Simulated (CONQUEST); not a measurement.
Crystal: MnSe.

```
CELL_PARAMETERS angstrom
4.11536 0.00000 0.00000
0.00000 4.11536 0.00000
0.00000 0.00000 5.82000
ATOMIC_POSITIONS crystal
Se 0.00000 0.50000 0.25000
Se 0.50000 0.00000 0.75000
Mn 0.00000 0.00000 0.00000
Mn 0.50000 0.50000 0.50000
```

| Property | Result |
| --- | --- |
| Program | CONQUEST 1.3 |
| Task | single point |
| Functional | PBE |
| Potentials or basis | PseudoDojo NC PBE, DZP, grid cutoff 150 Ha |
| k mesh | 7 × 7 × 5 |
| Occupations | fermi-dirac, width 0.05 eV |
| Spin | collinear spin, ferromagnetic start |
| Starting moments | [0.0, 0.0, 4.0, 4.0] μB |

On this cell: pressure 4.6 GPa; largest force zero by symmetry; net moment 9.89 μB per cell; site moments Se +0.09; Mn +4.86 μB; band gap on the k mesh none (metal or under the smearing width).

The same run follows on a disturbed copy (atoms moved at random, drawn with an rms of 0.05 Å):

```
Se Mn
1.0
     4.11536    0.00000    0.00000
     0.00000    4.11536    0.00000
     0.00000    0.00000    5.82000
Se Mn
2 2
Direct
  0.00557 0.48817 0.25228
  0.50557 0.98817 0.75228
  0.00887 0.99028 0.99250
  0.50887 0.49028 0.49250
```

Problem. What changes?

Solution. The energy (extrapolated to zero smearing) moves by +5.5 meV/atom; pressure 4.5 GPa; largest force 0.372 eV/Å; net moment 9.89 μB per cell; site moments Se +0.09; Mn +4.86 μB; band gap on the k mesh none (metal or under the smearing width).

Forces on the atoms (eV/Å):
```
Se   0.105  0.044 -0.354
Se   0.105  0.044 -0.354
Mn  -0.102 -0.041  0.347
Mn  -0.102 -0.041  0.347
```

Caveats: the box holds several primitive cells, so bands are folded and the points are those of the box's own zone; moments can come out somewhat high in this basis; the basis of atomic orbitals isn't converged, which shifts pressures, moduli and gaps; semilocal functionals often make such compounds metallic where correlation or magnetic order opens a gap, which also shifts bond lengths; only a ferromagnetic start was run, and an antiferromagnetic order may lie lower in energy.

Of two timed runs behind this (PBE single point), the shorter needed 3.9 min of wall time and the longer 4 min, on one thread of Intel Xeon Platinum 8375C (Ice Lake). Launch command: `Conquest`. The hosts were shared with other jobs.
